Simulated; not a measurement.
Crystal: Cu3N.

```
Cu N
1.0
     3.80700    0.00000    0.00000
     0.00000    3.80700    0.00000
     0.00000    0.00000    3.80700
Cu N
3 1
Direct
  0.00000 0.00000 0.50000
  0.00000 0.50000 0.00000
  0.50000 0.00000 0.00000
  0.00000 0.00000 0.00000
```

Program: an electronic-structure code. Alike in all runs: task band structure; potentials or basis built-in PAW; no spin polarisation; cell as given; smearing fermi-dirac 0.05 eV.

Q: Order these runs on this cell by their pressure, lowest first.
A. level B3LYP; k mesh 4 × 4 × 4; cutoff (eV) 420; points for each segment of the path 4
B. level r2SCAN0; k mesh 4 × 4 × 4; cutoff (eV) 500; points for each segment of the path 4
C. level HSE03; k mesh 4 × 4 × 4; cutoff (eV) 420; points for each segment of the path 4
D. level revPBE; k mesh 7 × 7 × 7; cutoff (eV) 420; points for each segment of the path 14
E. level PBEsol; k mesh 7 × 7 × 7; cutoff (eV) 420; points for each segment of the path 14

A: E (-4.2 GPa), B (-0.6 GPa), C (1.7 GPa), D (4.6 GPa), A (6.2 GPa).

Caveats: the PAW data sets come from PBE, with cores solved anew for the run's functional, which leaves a small shift of forces and pressure; the thresholds are loose for stress (some runs).

Wall-clock times with 4 atoms in the input: revPBE band structure, 7.2 s; PBEsol band structure, 7.7 s; HSE03 band structure, 6 min; B3LYP band structure, 6.4 min; r2SCAN0 band structure, 7.3 min. They ran on 2 threads of Intel Xeon at 2.5 GHz (Skylake/Cascade Lake). Each time covers all that its run computed. The hosts were shared, and the program was a development build.
